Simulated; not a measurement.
# In: a relaxation

The task: find the equilibrium cell of In, and whether it has a gap.

Program: an electronic-structure code. Level of theory: DFT PBE+D3(BJ), scalar-relativistic, plane waves, PAW. These are calculated values, not measurements.

## Step 1: The starting structure

Symmetry: R-3m, No. 166, trigonal system. The conventional cell has a = 3.339 Å, b = 3.339 Å, c = 24.622 Å, α = 90.00°, β = 90.00°, γ = 120.00°. Around In (site symmetry -3m) lie 12 In at 3.34 to 3.35 Å. Around In (site symmetry 3m) lie 12 In at 3.34 to 3.35 Å.

Coordinates:

```cif
data_structure
_symmetry_space_group_name_H-M 'P 1'
_symmetry_Int_Tables_number 1
_cell_length_a 8.4309
_cell_length_b 8.4309
_cell_length_c 8.4309
_cell_angle_alpha 22.845
_cell_angle_beta 22.845
_cell_angle_gamma 22.845
_cell_volume 79.26
loop_
_atom_site_label
_atom_site_type_symbol
_atom_site_fract_x
_atom_site_fract_y
_atom_site_fract_z
_atom_site_occupancy
In1 In 0.00000 0.00000 0.00000 1
In2 In 0.77801 0.77801 0.77801 1
In3 In 0.22199 0.22199 0.22199 1
```

Source of the structure: the Materials Project (structure only). Such an entry need not be the stable form.

## Step 2: Probe: one point on a coarse mesh

File input.yaml:

```yaml
crystal:
  lattice:
    - [1.6696368166, 0.9639652655, 8.20746325]
    - [-1.6696368166, 0.9639652655, 8.20746325]
    - [0.0, -1.927930531, 8.20746325]
  atoms:
    - { symbol: In, position: [0.0, 0.0, 0.0] }
    - { symbol: In, position: [0.77801224, 0.77801224, 0.77801224] }
    - { symbol: In, position: [0.22198776, 0.22198776, 0.22198776] }
basis:
  ecutwfc: 420
kpoints:
  mp_grid: { grid: [6, 6, 6] }
hamiltonian:
  xc: pbe
  dispersion: d3bj
scf:
  occupations: { method: gaussian, width: 0.1 }
output:
  forces: true
  stress: true
  eigenvalues: true
```

Command:

```bash
> dft run input.yaml --threads 1 --pin off --max-ram 2560MiB --backend cpu --events-out ev --progress --plain --runs-dir out
```

Standard output, shortened:

```text
[...]
SCF converged after 7 iterations
Free energy (F): -16794.597308 eV
[...]
E sigma→0 (E₀):  -16794.594190 eV
Entropy (-TS):   -0.006236 eV (-2.079 meV/atom)
Fermi energy:    10.036308 eV
[...]
--- Forces (eV/Å), atoms counted from 1 ---
  atom   1  In     0.00000000     0.00000000     0.00000000
  atom   2  In     0.00000000    -0.00000000     0.01323773
  atom   3  In     0.00000000     0.00000000    -0.01323773
[...]
--- Stress (GPa, compression-positive) ---
       -0.192705       0.000000      -0.000000
        0.000000      -0.192705      -0.000000
       -0.000000      -0.000000      -1.591905
  P = ⅓ Tr σ = -0.6591 GPa (-6.591 kbar)
--- Band table (eV; the first three rows and the last of 32) ---
  k-point 0: bands = ["-4.5532", "-4.5529", "-4.5141", "-4.4959", "-4.4959", "-4.4762", "-4.4762", "-4.4633", "-4.4633", "-4.3739", "-4.3739", "-4.2479", "-4.2479", "-4.2364", "-4.2364", "0.6437", "3.0886", "3.1110", "10.6147", "10.6355", "18.8769", "18.8769", "18.9610", "18.9610"]
[...]
```

Wall time 5.5 s (1 thread of AMD EPYC 7R43 (Zen 3), shared host); peak memory 0.4 GiB.

Read-out: pressure -0.7 GPa, largest force 0.01 eV/Å, gap on this mesh none (metal). The gap decides the next run's mesh: 12×12×12 points.

## Step 3: Relaxing cell and atoms

input.yaml: that of step 2 with these lines changed.

```diff
@@ -12,3 +12,3 @@
 kpoints:
-  mp_grid: { grid: [6, 6, 6] }
+  mp_grid: { grid: [12, 12, 12] }
 hamiltonian:
@@ -22 +22,10 @@
   eigenvalues: true
+  write_density: true
+  write_potential: true
+  elf: true
+  volumetric_format: npy
+relax:
+  adjacent_minimum: "off"
+  f_tol: 0.005
+  max_steps: 80
+  cell: { stress_tol: 0.05 }
```

Command:

```bash
> dft run input.yaml --threads 1 --pin off --max-ram 2560MiB --backend cpu --events-out ev --progress --plain --runs-dir out
```

Standard output:

```text
Warning: RAYON_NUM_THREADS=1 ignored (pool sized by the plan → 1); use --threads N
basis.fft_grid_basis auto: the FFT boxes are laid along the combinations [[1, -1, 0], [0, 1, 0], [0, -1, 1]] of the cell's own vectors, 3.339, 8.431 and 3.339 Å long. The dense box has 24×60×24 points. Along the cell's own vectors, as sized, it would have 60×60×60, 6.25 times as many. Of the 12 symmetry operations that the crystal satisfies within crystal.symmetry.tolerance (time reversal apart; of a slab, those that keep its plane) the dense box along the cell's own vectors carries 12, and the one as laid loses 8 of those. basis.fft_grid_basis: typed keeps the cell's own vectors: state it where this run's energies or levels are differenced outside the engine with another run's, or held beside a run that keeps those vectors. Those combinations have planes normal to reciprocal vector 3, as the cell's own vectors have. Each planar average written beside output.write_density, output.write_potential has a row for each plane of the box: 24. The volumetric files lie along those combinations, not along the cell's own vectors: a cube or XSF file states them, and fields.json those of NumPy files.
Engine: dft, x86_64-unknown-linux-gnu
Pseudopotentials: kind: paw
Pseudopotential: In, paw, valence charge 13, recommended cutoff 420 eV (normal), In.paw
Functional definition: PBE
  parameter kappa = 0.804
  parameter beta = 0.06672455060314922
  exchange = pbe_x(kappa = kappa, mu = beta*pi^2/3)
  correlation = pbe_c(beta = beta)
Crystal: 3 atoms, lattice volume = 79.258 Å³
Basis set: ecut = 420 eV, 1569 PW (Γ), FFT grids on a1−a2, a2, −a2+a3, exchange–correlation on 48×120×48 points (8 copies of the dense FFT grid, shifted against one another)
Bands: 24, of which v1, the nominal top of the filled ones, is band 20 counted from 1 (19 counted from 0)
Symmetry: 12 space group operations
Space group: R-3m (ITA 166), of the structure as read, at distance tolerance 4.3e-5 Å
k-points: 189 of 1728
Non-local potential: In, projectors of the file, l = 0: 2, l = 1: 2, l = 2: 2, l = 3: 2
PAW form: soft (Blöchl's): semilocal exchange-correlation on the pseudo side does not see the compensation charge
PAW one-centre angular grid: In, 590 points (default); XC on 64 Gauss nodes
Initial density: superposition of atomic densities (neutral atoms: chi_scale 0, normalization atom), corrected by the library's trained network
Initial wavefunctions: pseudopotential atomic-orbital guess
Functional: x = pbe(κ = 0.804, μ = 0.2195149727645171), c = pbe(β = 0.06672455060314922)
SCF iter   1: F=—  HF=-16794.517394 eV  |F-HF|=—  |Δ(HF+E_count)|=         —  Δρ=1.25e-3  dr2=1.24e-3  ethr=1.77e-3  ⟨swp⟩=5.7  Hψ=19706  notcnv=0
preconditioner: auto → Kerker (q_TF=auto, 2.424 Å⁻¹)  [metal: Δε(μ)=0.040 eV  Ē_g=15.193 eV  σ=0.100 eV  W_gap=0.21  n_scr=24 (ndim 8)  ℏωp=26.0 eV  f_vac=0.000  D(μ)=1.16/eV (n_scr^D=4)]
SCF iter   2: F=—  HF=-16794.514491 eV  |F-HF|=—  |Δ(HF+E_count)|=   2.90e-3  Δρ=6.19e-4  dr2=5.53e-4  ethr=3.17e-6  ⟨swp⟩=2.0  Hψ=9564  notcnv=0
SCF iter   3: F=—  HF=-16794.514493 eV  |F-HF|=—  |Δ(HF+E_count)|=   2.81e-6  Δρ=4.81e-4  dr2=1.30e-4  ethr=1.42e-6  ⟨swp⟩=2.1  Hψ=8020  notcnv=0
SCF iter   4: F=—  HF=-16794.514475 eV  |F-HF|=—  |Δ(HF+E_count)|=   1.87e-5  Δρ=2.13e-4  dr2=2.42e-5  ethr=3.32e-7  ⟨swp⟩=1.0  Hψ=4452  notcnv=0
SCF iter   5: F=—  HF=-16794.514464 eV  |F-HF|=—  |Δ(HF+E_count)|=   1.04e-5  Δρ=6.41e-5  dr2=1.87e-6  ethr=6.20e-8  ⟨swp⟩=2.0  Hψ=8108  notcnv=0
SCF iter   6: F=—  HF=-16794.514464 eV  |F-HF|=—  |Δ(HF+E_count)|=   6.36e-7  Δρ=2.46e-5  dr2=2.84e-7  ethr=4.80e-9  ⟨swp⟩=2.8  Hψ=8210  notcnv=0
SCF iter   7: F=-16794.514463 eV  HF=-16794.514463 eV  |F-HF|=3.69e-9  |Δ(HF+E_count)|=   1.39e-7  Δρ=2.64e-6  dr2=3.86e-9  ethr=2.56e-10  ⟨swp⟩=9.7  Hψ=32182  notcnv=0
SCF 1 converged in 7 iterations: F = -16794.514463 eV  dr2 = 3.86e-9
relax step   1: F+E_penalty+E_count = -16794.51446346 eV  Δ(F+E_penalty+E_count) = +0.000e0 eV  max|allowed force component| = 7.286e-3 eV/Å  Δτ_max = 0.0000 Å  P = -0.448 GPa  Ω = 79.258 Å³  (7 SCF iters, dr2 threshold 1.00e-7 eV, accepted)
Crystal: 3 atoms, lattice volume = 78.381 Å³
Basis set: ecut = 420 eV, 1557 PW (Γ), FFT grids on a1−a2, a2, −a2+a3, exchange–correlation on 48×120×48 points (8 copies of the dense FFT grid, shifted against one another)
Initial density: handed on by an earlier stage of this run
Initial wavefunctions: those handed on with the density
iter 1 solved again at ethr=3.88e-7 eV; its pass at ethr=3.10e-3 eV (dr2=1.51e-4 eV) is discarded
SCF iter   1: F=—  HF=-16794.518338 eV  |F-HF|=—  |Δ(HF+E_count)|=         —  Δρ=3.18e-4  dr2=1.08e-4  ethr=3.88e-7  ⟨swp⟩=2.7  Hψ=27993  notcnv=0
preconditioner: auto → Kerker (q_TF=auto, 2.429 Å⁻¹)  [metal: Δε(μ)=0.028 eV  Ē_g=15.227 eV  σ=0.100 eV  W_gap=0.16  n_scr=24 (ndim 8)  ℏωp=26.2 eV  f_vac=0.000  D(μ)=0.92/eV (n_scr^D=2)]
SCF iter   2: F=—  HF=-16794.518324 eV  |F-HF|=—  |Δ(HF+E_count)|=   1.40e-5  Δρ=2.17e-4  dr2=4.86e-5  ethr=2.78e-7  ⟨swp⟩=1.0  Hψ=4536  notcnv=0
SCF iter   3: F=—  HF=-16794.518316 eV  |F-HF|=—  |Δ(HF+E_count)|=   8.02e-6  Δρ=4.12e-5  dr2=2.15e-6  ethr=1.25e-7  ⟨swp⟩=2.1  Hψ=8230  notcnv=0
SCF iter   4: F=-16794.518316 eV  HF=-16794.518316 eV  |F-HF|=2.75e-9  |Δ(HF+E_count)|=   2.24e-7  Δρ=1.10e-5  dr2=7.76e-8  ethr=7.69e-10  ⟨swp⟩=7.8  Hψ=32926  notcnv=0
SCF 2 converged in 4 iterations: F = -16794.518316 eV  dr2 = 7.76e-8
relax step   2: F+E_penalty+E_count = -16794.51831597 eV  Δ(F+E_penalty+E_count) = -3.853e-3 eV  max|allowed force component| = 3.490e-3 eV/Å  Δτ_max = 0.0019 Å  P = -0.009 GPa  Ω = 78.381 Å³  energy of the carried Pulay correction = +2.410e-4 eV  (4 SCF iters, dr2 threshold 3.00e-7 eV, accepted)
Crystal: 3 atoms, lattice volume = 78.342 Å³
Basis set: ecut = 420 eV, 1539 PW (Γ), FFT grids on a1−a2, a2, −a2+a3, exchange–correlation on 48×120×48 points (8 copies of the dense FFT grid, shifted against one another)
iter 1 solved again at ethr=1.29e-7 eV; its pass at ethr=3.10e-3 eV (dr2=5.03e-5 eV) is discarded
SCF iter   1: F=—  HF=-16794.518551 eV  |F-HF|=—  |Δ(HF+E_count)|=         —  Δρ=1.65e-4  dr2=3.20e-5  ethr=1.29e-7  ⟨swp⟩=3.0  Hψ=27815  notcnv=0
preconditioner: auto → Kerker (q_TF=auto, 2.429 Å⁻¹)  [metal: Δε(μ)=0.053 eV  Ē_g=15.224 eV  σ=0.100 eV  W_gap=0.29  n_scr=24 (ndim 8)  ℏωp=26.2 eV  f_vac=0.000  D(μ)=0.92/eV (n_scr^D=2)]
SCF iter   2: F=—  HF=-16794.518549 eV  |F-HF|=—  |Δ(HF+E_count)|=   1.74e-6  Δρ=1.13e-4  dr2=1.61e-5  ethr=8.20e-8  ⟨swp⟩=1.0  Hψ=4536  notcnv=0
SCF iter   3: F=—  HF=-16794.518547 eV  |F-HF|=—  |Δ(HF+E_count)|=   2.84e-6  Δρ=2.03e-5  dr2=5.96e-7  ethr=4.12e-8  ⟨swp⟩=1.5  Hψ=4761  notcnv=0
SCF iter   4: F=-16794.518547 eV  HF=-16794.518547 eV  |F-HF|=6.44e-10  |Δ(HF+E_count)|=   9.06e-8  Δρ=4.45e-6  dr2=9.33e-9  ethr=3.91e-10  ⟨swp⟩=9.4  Hψ=31325  notcnv=0
SCF 3 converged in 4 iterations: F = -16794.518547 eV  dr2 = 9.33e-9
relax step   3: F+E_penalty+E_count = -16794.51854651 eV  Δ(F+E_penalty+E_count) = -2.305e-4 eV  max|allowed force component| = 3.521e-3 eV/Å  Δτ_max = 0.0015 Å  P = +0.020 GPa  Ω = 78.342 Å³  energy of the carried Pulay correction = +2.519e-4 eV  (4 SCF iters, dr2 threshold 1.53e-7 eV, accepted)
Crystal: 3 atoms, lattice volume = 78.362 Å³
iter 1 solved again at ethr=1.13e-8 eV; its pass at ethr=3.10e-3 eV (dr2=4.42e-6 eV) is discarded
SCF iter   1: F=—  HF=-16794.518602 eV  |F-HF|=—  |Δ(HF+E_count)|=         —  Δρ=5.13e-5  dr2=2.81e-6  ethr=1.13e-8  ⟨swp⟩=3.0  Hψ=27719  notcnv=0
preconditioner: auto → Kerker (q_TF=auto, 2.429 Å⁻¹)  [metal: Δε(μ)=0.048 eV  Ē_g=15.226 eV  σ=0.100 eV  W_gap=0.26  n_scr=24 (ndim 8)  ℏωp=26.2 eV  f_vac=0.000  D(μ)=0.91/eV (n_scr^D=2)]
SCF iter   2: F=—  HF=-16794.518603 eV  |F-HF|=—  |Δ(HF+E_count)|=   1.04e-6  Δρ=3.36e-5  dr2=1.37e-6  ethr=7.20e-9  ⟨swp⟩=1.0  Hψ=4536  notcnv=0
SCF iter   3: F=-16794.518603 eV  HF=-16794.518603 eV  |F-HF|=1.06e-8  |Δ(HF+E_count)|=   2.37e-7  Δρ=4.56e-6  dr2=2.56e-8  ethr=1.04e-10  ⟨swp⟩=7.9  Hψ=32270  notcnv=0
SCF 4 converged in 3 iterations: F = -16794.518603 eV  dr2 = 2.56e-8
relax step   4: F+E_penalty+E_count = -16794.51860271 eV  Δ(F+E_penalty+E_count) = -5.620e-5 eV  max|allowed force component| = 7.472e-4 eV/Å  Δτ_max = 0.0007 Å  P = +0.007 GPa  Ω = 78.362 Å³  energy of the carried Pulay correction = +2.463e-4 eV  (3 SCF iters, dr2 threshold 4.07e-8 eV, accepted)
Initial wavefunctions: pseudopotential atomic-orbital guess (no wavefunctions were taken with the density)
iter 1 solved again at ethr=2.83e-7 eV; its pass at ethr=3.10e-3 eV (dr2=1.10e-4 eV) is discarded
SCF iter   1: F=—  HF=-16794.518347 eV  |F-HF|=—  |Δ(HF+E_count)|=         —  Δρ=2.71e-5  dr2=1.19e-7  ethr=2.83e-7  ⟨swp⟩=2.6  Hψ=29970  notcnv=0
preconditioner: auto → Kerker (q_TF=auto, 2.429 Å⁻¹)  [metal: Δε(μ)=0.047 eV  Ē_g=15.226 eV  σ=0.100 eV  W_gap=0.26  n_scr=24 (ndim 8)  ℏωp=26.2 eV  f_vac=0.000  D(μ)=0.91/eV (n_scr^D=2)]
SCF iter   2: F=—  HF=-16794.518348 eV  |F-HF|=—  |Δ(HF+E_count)|=   1.71e-6  Δρ=1.47e-5  dr2=4.02e-8  ethr=3.06e-10  ⟨swp⟩=2.5  Hψ=8366  notcnv=0
SCF iter   3: F=—  HF=-16794.518348 eV  |F-HF|=—  |Δ(HF+E_count)|=   3.37e-8  Δρ=2.18e-6  dr2=3.95e-9  ethr=1.03e-10  ⟨swp⟩=2.0  Hψ=8214  notcnv=0
SCF iter   4: F=—  HF=-16794.518348 eV  |F-HF|=—  |Δ(HF+E_count)|=  1.75e-10  Δρ=1.85e-6  dr2=1.46e-9  ethr=1.01e-11  ⟨swp⟩=2.0  Hψ=8218  notcnv=0
SCF iter   5: F=—  HF=-16794.518348 eV  |F-HF|=—  |Δ(HF+E_count)|=  7.13e-10  Δρ=5.73e-7  dr2=1.85e-10  ethr=3.75e-12  ⟨swp⟩=2.0  Hψ=7371  notcnv=0
SCF iter   6: F=-16794.518348 eV  HF=-16794.518348 eV  |F-HF|=1.09e-11  |Δ(HF+E_count)|=  6.18e-11  Δρ=1.09e-7  dr2=6.86e-12  ethr=1.00e-12  ⟨swp⟩=4.4  Hψ=21514  notcnv=0
SCF 5 converged in 6 iterations: F = -16794.518348 eV  dr2 = 6.86e-12
relax step   5: F+E_penalty+E_count = -16794.51834839 eV  Δ(F+E_penalty+E_count) = +2.543e-4 eV  max|allowed force component| = 7.271e-4 eV/Å  Δτ_max = 0.0000 Å  P = +0.007 GPa  Ω = 78.362 Å³  stress off target by 1.53e-2 GPa  SCF on the basis re-selected at this cell (its energy is not comparable with the rows above)  (6 SCF iters)
basis re-selected at this cell: Δ(F+E_penalty+E_count) = +2.543e-4 eV, ΔP = -0.000 GPa vs the last step (what re-selecting the basis moved, of the pressure what is left beyond the Pulay correction that the steps carried, after the strain that the cell walked since its last selection, with what the two solves' SCF thresholds leave and, on support functions, any second-order correction that the steps lacked; it is no measure of the basis error at this ecutwfc). This SCF's stress stands 1.53e-2 GPa from its target on what of the cell is left free (relax.cell.stress_tol is 5.00e-2 GPa) and its largest allowed force component is 7.27e-4 eV/Å (relax.f_tol is 5.00e-3 eV/Å): within both
SCF converged after 6 iterations
Free energy (F): -16794.518348 eV
Harris-Foulkes:  -16794.518348 eV  (|F-HF|=1.09e-11)
Internal energy: -16794.513822 eV  (E = F + TS)
E sigma→0 (E₀):  -16794.516085 eV
Entropy (-TS):   -0.004526 eV (-1.509 meV/atom)
Fermi energy:    10.282478 eV
--- Per-component energies (eV) ---
  E_band       = -69.278183
  E_kinetic    = 724.285326
  E_local      = -3221.692962  (includes V_loc(G=0)·N_el)
  E_nonlocal   = 1098.221187
  E_hartree    = 1263.400740
  E_xc         = -648.271327
  E_vxc        = -300.298600  (∫ρ·V_xc dr)
  E_paw        = -12456.254205  (= ΣΔE_a)
  E_vpaw       = -896.594567  (= ΣTr[D̂ρ^β])
  E_aug_tail   = 0.000075  (compensation charges beyond the density's cutoff)
  E_ewald      = -3553.186263
  E_disp       = -1.016395  (pairwise vdW)
  E_smearing   = -0.004526  (= −TS)
  E_closure    = 0.000000  (closes the sum)
  Σ components = -16794.518348   (vs F -16794.518348, Δ=0.00e0)
--- Forces (eV/Å), atoms counted from 1 ---
  atom   1  In     0.00000000     0.00000000    -0.00000000
  atom   2  In    -0.00000000    -0.00000000     0.00072707
  atom   3  In     0.00000000     0.00000000    -0.00072707
  max |Σ_I F_I| component: 4.63e-18 eV/Å
--- Stress (GPa, compression-positive) ---
        0.002558      -0.000000       0.000000
       -0.000000       0.002558       0.000000
        0.000000       0.000000       0.015305
  P = ⅓ Tr σ = 0.0068 GPa (0.068 kbar)
--- Band table (eV; the first three rows and the last of 189) ---
  k-point 0: bands = ["-4.4016", "-4.3944", "-4.3542", "-4.3542", "-4.3467", "-4.3249", "-4.3249", "-4.3158", "-4.3158", "-4.2250", "-4.2250", "-4.0853", "-4.0853", "-4.0747", "-4.0747", "0.7253", "3.2550", "3.2670", "10.9814", "10.9906", "18.9353", "18.9353", "19.0118", "19.0118"]
  k-point 1: bands = ["-4.3971", "-4.3936", "-4.3574", "-4.3488", "-4.3383", "-4.3134", "-4.3114", "-4.3066", "-4.3004", "-4.2318", "-4.2287", "-4.1029", "-4.0840", "-4.0818", "-4.0741", "0.8615", "3.2571", "3.5419", "10.8373", "11.3873", "17.1556", "17.8559", "18.1313", "18.5828"]
  k-point 2: bands = ["-4.4214", "-4.4013", "-4.3536", "-4.3332", "-4.3083", "-4.3061", "-4.2946", "-4.2645", "-4.2538", "-4.2353", "-4.2202", "-4.1310", "-4.1043", "-4.0814", "-4.0717", "1.2733", "3.5307", "4.0977", "10.9430", "12.0156", "14.6019", "15.6112", "17.0536", "17.5543"]
  k-point 188: bands = ["-4.4243", "-4.3626", "-4.3540", "-4.3524", "-4.3524", "-4.3309", "-4.3309", "-4.3164", "-4.3164", "-4.1824", "-4.1824", "-4.1612", "-4.1612", "-4.0366", "-4.0366", "1.3460", "1.3520", "6.0935", "6.9377", "16.4231", "16.4537", "18.4987", "18.4987", "19.9132"]
--- Relaxed structure (4 steps of the walk, 4 accepted, 1 SCFs on fresh bases) ---
  F+E_penalty+E_count = -16794.51834839 eV   max|allowed force component| = 7.271e-4 eV/Å   (the final SCF, on the basis selected at the relaxed cell)
  cell:  # Å, volume = 78.3621 Å³
    - [1.6719547011604914, 0.9653034967878692, 8.092199052310306]
    - [-1.6719547011604914, 0.9653034967878692, 8.092199052310306]
    - [-7.687934102420829e-18, -1.9306069935757384, 8.092199052310306]
  atoms:
    - { symbol: In, position: [-2.9355454757337414e-21, -2.9355454757336647e-21, -2.935545475734058e-21] }
    - { symbol: In, position: [0.7779007970295245, 0.7779007970295245, 0.7779007970295245] }
    - { symbol: In, position: [0.22209920297047556, 0.22209920297047556, 0.22209920297047556] }
```

It took 2 min on 1 thread of AMD EPYC 7R43 (Zen 3), shared host; peak memory 0.6 GiB.

Step by step:

```
step  energy from step 1 (eV/cell)  largest force component (eV/Å)  pressure (GPa)  volume (Å³)
   1                        0.0000                          0.0073           -0.45        79.26
   2                       -0.0039                          0.0035           -0.01        78.38
   3                       -0.0041                          0.0035            0.02        78.34
   4                       -0.0041                          0.0007            0.01        78.36
   5                       -0.0039                          0.0007            0.01        78.36
```

Step 1 is the start. Step 5 repeats the geometry before it on a plane-wave basis chosen anew for that cell, so its energy is not comparable with the rows above.

Lengths and angles in the start's conventional setting:

|  | before | after | change |
| --- | --- | --- | --- |
| a (Å) | 3.339 | 3.344 | +0.1 % |
| b (Å) | 3.339 | 3.344 | +0.1 % |
| c (Å) | 24.622 | 24.277 | -1.4 % |
| volume (Å³/atom) | 26.42 | 26.12 | -1.1 % |
| shortest distance (Å) | 3.337 | 3.312 | -0.8 % |
| space group (0.01 Å) | R-3m | R-3m | same |

Forces and stress were held to the start's 12 operations: a distortion of lower symmetry was not tested.

The maps below are laid out on the conventional cell.

Density in the ac plane at y = 0.000 (fractional), which holds In.

Values in e/Å³, 12 rows by 6 columns:
```
 0.09  0.12  0.19  0.27  0.19  0.11
 0.19  0.15  0.11  0.10  0.11  0.15
 2.39  0.97  0.20  0.10  0.20  0.95
 0.10  0.14  0.35  0.59  0.32  0.14
 0.07  0.10  0.19  0.27  0.19  0.10
 0.06  0.07  0.11  0.13  0.11  0.07
 0.07  0.10  0.19  0.27  0.19  0.10
 0.10  0.14  0.32  0.59  0.35  0.14
 2.39  0.95  0.20  0.10  0.20  0.97
 0.19  0.15  0.11  0.10  0.11  0.15
 0.09  0.11  0.19  0.27  0.19  0.12
12.96  4.22  0.37  0.13  0.37  4.22
```
Columns run along a and rows up along c, over one cell in 6 and 12 even steps from the bottom left corner. Atoms in the plane (fractional): In at (0.00, 0.00), In at (0.00, 0.78), In at (0.00, 0.22).

ELF in the same plane.

Values, 12 rows by 6 columns:
```
0.23 0.26 0.26 0.25 0.26 0.26
0.27 0.27 0.25 0.24 0.25 0.27
0.21 0.27 0.26 0.24 0.26 0.27
0.24 0.26 0.25 0.27 0.25 0.27
0.18 0.24 0.26 0.25 0.26 0.23
0.11 0.16 0.25 0.27 0.25 0.16
0.18 0.23 0.26 0.25 0.26 0.24
0.24 0.27 0.25 0.27 0.25 0.26
0.21 0.27 0.26 0.24 0.26 0.27
0.27 0.27 0.25 0.24 0.25 0.27
0.23 0.26 0.26 0.25 0.26 0.26
0.00 0.12 0.26 0.27 0.26 0.12
```
Columns run along a and rows up along c, over one cell in 6 and 12 even steps from the bottom left corner. Atoms in the plane (fractional): In at (0.00, 0.00), In at (0.00, 0.78), In at (0.00, 0.22).

Both are smooth PAW fields of the valence electrons: close to the nuclei they are not physical.

## Step 4: A run with other settings

File input.yaml:

```yaml
crystal:
  lattice:
    - [1.6719547012, 0.9653034968, 8.0921990523]
    - [-1.6719547012, 0.9653034968, 8.0921990523]
    - [0.0, -1.9306069936, 8.0921990523]
  atoms:
    - { symbol: In, position: [0.0, 0.0, 0.0] }
    - { symbol: In, position: [0.777900797, 0.777900797, 0.777900797] }
    - { symbol: In, position: [0.222099203, 0.222099203, 0.222099203] }
basis:
  ecutwfc: 420
kpoints:
  mp_grid: { grid: [12, 12, 12] }
  KSPACING: 60
hamiltonian:
  xc: pbe
  dispersion: d3bj
scf:
  occupations: { method: gaussian, width: 0.1 }
  max_iter: 50
output:
  forces: true
  eigenvalues: true
  stress: true
```

Command:

```bash
> dft run input.yaml --threads 1 --pin off --max-ram 2560MiB --backend cpu --events-out ev --progress --plain --runs-dir out
```

Standard output:

```text
Error: YAML parse error: error: line 14 column 3: unknown field `KSPACING`, expected one of mp_grid, list, band_path, initial_grid, further_shifts
  --> <input>:14:3
   |
12 | kpoints:
13 |   mp_grid: { grid: [12, 12, 12] }
14 |   KSPACING: 60
   |   ^ unknown field `KSPACING`, expected one of mp_grid, list, band_path, initial_grid, further_shifts
15 | hamiltonian:
16 |   xc: pbe
   |
```

It took 0.05 s on 1 thread of AMD EPYC 7R43 (Zen 3), shared host; peak memory 0.028 GiB.

## Step 5: Diagnosis

The run ended at the input check. Its message: «line 14 column 3: unknown field `KSPACING`, expected one of mp_grid, list, band_path, initial_grid, further_shifts»

In the input, kpoints.KSPACING is 60. The key belongs to a different code's input format, or to another block.

Fix: delete kpoints.KSPACING.

## Step 6: Summary of results

| quantity | value |
| --- | --- |
| relaxed cell (conventional) | a = 3.344 Å, b = 3.344 Å, c = 24.277 Å, α = 90.00°, β = 90.00°, γ = 120.00° |
| space group (0.01 Å) | R-3m (No. 166) |
| volume | 26.12 Å³/atom |
| energy, smearing taken to zero | -5598.1720 eV/atom |
| gap on the mesh | none (metal) |
| remaining pressure | 0.01 GPa |
| step 4, run with KSPACING 60 (against step 3) | refused |

What this shows: Relaxation lowered the volume by 1.1 %. The mesh shows no gap.
